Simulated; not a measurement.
**YN (F-43m), a vibration from a frozen displacement**

Computed with DFT PBEsol, scalar-relativistic, plane waves, PAW. Cutoff 420 eV, Γ-centred 10×10×10 k-points, Gaussian smearing of 0.05 eV. No spin polarisation. Energies are free energies at this smearing, counted from the undisturbed cell; pressure is positive in compression.

The undisturbed cell (as given, not relaxed at this level; it stands at -4.4 GPa; this zinc-blende form isn't the usual structure):

```xyz
2
Lattice="0.0000 2.6480 2.6480 2.6480 0.0000 2.6480 2.6480 2.6480 0.0000" Properties=species:S:1:pos:R:3 pbc="T T T"
Y     0.0000    0.0000    0.0000
N     3.9720    3.9720    3.9720
```

Every N atom is moved by x along the Cartesian unit vector (0.000, 1.000, 0.000); the cell and all other atoms stay fixed. The cell's volume is 37.13 Å³; the moved atoms weigh 14.007 u together and the others 88.906 u. Some rows repeat others by symmetry and weren't run.

| x (Å) | ΔE (meV/cell) | total force on the moved atoms along the move (eV/Å) | pressure (GPa) |
| --- | --- | --- | --- |
| -0.5000 | 964.80 | 3.8356 | 6.9462 |
| -0.4375 | 739.25 | 3.3788 | 4.4010 |
| -0.3750 | 542.81 | 2.9051 | 2.1303 |
| -0.3125 | 376.34 | 2.4208 | 0.1673 |
| -0.2500 | 240.31 | 1.9319 | -1.4631 |
| -0.1875 | 134.84 | 1.4434 | -2.7438 |
| -0.1250 | 59.80 | 0.9586 | -3.6643 |
| 0.0000 | 0.00 | 0.0000 | -4.4036 |
| 0.1250 | 59.80 | -0.9586 | -3.6643 |
| 0.1875 | 134.84 | -1.4434 | -2.7438 |
| 0.2500 | 240.31 | -1.9319 | -1.4631 |
| 0.3125 | 376.34 | -2.4208 | 0.1673 |
| 0.3750 | 542.81 | -2.9051 | 2.1303 |
| 0.4375 | 739.25 | -3.3788 | 4.4010 |
| 0.5000 | 964.80 | -3.8356 | 6.9462 |

What frequency belongs to this motion?

The force constant is k = −dF/dx = 7.669 eV/Å², from the parabola through x = -0.1250, 0 and 0.1250. In every cell the moved atoms swing against the rest, so the mass is μ = m₁m₂/(m₁ + m₂) = 12.101 u, and ν̃ = 521.5 cm⁻¹ × √(|k|/μ) = 415 cm⁻¹, at this cell's pressure of -4.4 GPa. To first order in x, and within 1 %, the force on every atom lies along the move and, within each of the two groups, in proportion to the atom's mass, so this is itself a mode at the zone centre of this cell, taken without macroscopic field (the transverse frequency in a polar insulator).

How far does the harmonic law reach?

At x = -0.500 Å, kx²/2 = 958.60 meV against the computed 964.80 meV (+0.6 %): the well is still close to harmonic there.

The pressure changes with x². What does that say about the frequency under compression?

With E = k(V)x²/2, k ∝ V^(−2γ) and x scaling with the cell as V^(1/3), P − P0 = −∂E/∂V = (2γ − 2/3) ΔE/V. At x = 0.1875 Å, V(P − P0) = 37.13 × 1.65977 / 160.2 eV = 384.70 meV and ΔE = 134.84 meV, so γ = 1/3 + V(P − P0)/(2ΔE) = 1.76. This is the Grüneisen parameter of the motion under uniform scaling of the cell: shrinking the cell evenly by 1 % in volume raises the frequency by about 1.76 %.

Run times: 8 of the runs behind this (PBEsol single point; inputs of 2 atoms) took 2.9 to 9.3 s of wall time each (median 6.5 s), on one thread (processor not recorded). The program was a development build.
